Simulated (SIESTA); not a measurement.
Input of a SIESTA 5.4.2 run:

Ti2O.fdf

```
SystemName                      Ti2O
SystemLabel                     Ti2O
NumberOfSpecies                 2
NumberOfAtoms                   3
%block ChemicalSpeciesLabel
  1  22 Ti
  2   8 O
%endblock ChemicalSpeciesLabel

LatticeConstant                 1.0 Ang
%block LatticeVectors
     2.9194000000     0.0000000000     0.0000000000
    -1.4597000000     2.5282745638     0.0000000000
     0.0000000000     0.0000000000     4.7130000000
%endblock LatticeVectors
AtomicCoordinatesFormat         Ang
%block AtomicCoordinatesAndAtomicSpecies
    -0.0000000001     1.6855163760     3.3992983800  1
     1.4597000001     0.8427581878     1.3137016200  1
     0.0000000000     0.0000000000     0.0000000000  2
%endblock AtomicCoordinatesAndAtomicSpecies

%block kgrid.MonkhorstPack
   10   0   0  0.0
    0  10   0  0.0
    0   0   6  0.0
%endblock kgrid.MonkhorstPack
XC.Functional                   GGA
XC.Authors                      PBE
PAO.BasisSize                   DZP
PAO.EnergyShift                 0.002 Ry
Mesh.Cutoff                     800 Ry
OccupationFunction              FD
ElectronicTemperature           0.05 eV
MaxSCFIterations                120
SCF.MustConverge                false
SCF.Mixer.Method                Pulay
SCF.Mixer.Weight                0.25
SCF.Mixer.History               8
SCF.DM.Tolerance                5.0e-05
SCF.H.Tolerance                 1.0e-03 eV
WriteForces                     true
Charge.Mulliken                 end
Charge.Hirshfeld                end
Charge.Voronoi                  end
SaveRho                         true
SaveElectrostaticPotential      true
```

Potentials or basis: PseudoDojo 0.4 standard (PBE files), DZP (energy shift 0.002 Ry).

Launch:

```sh
$ siesta < Ti2O.fdf > Ti2O.out 2>&1
```

Q: Estimate the band gap on the k mesh.

A: None (metal or under the smearing width).

Q: Predict the Hirshfeld charges.

A: Ti +0.09; O -0.18 e.

Forces on the atoms (eV/Å):
```
Ti   0.000  0.000  0.997
Ti   0.000  0.000 -0.997
O    0.000  0.000  0.000
```

Caveat: the basis of atomic orbitals isn't converged, which shifts pressures, moduli and gaps; semilocal functionals often make such compounds metallic where correlation or magnetic order opens a gap, which also shifts bond lengths.

Cost: the PBE single point behind this (3 atoms in its input) took 2.2 min of wall time on one thread of Arm Neoverse V2. The host was shared, so the time is rough.
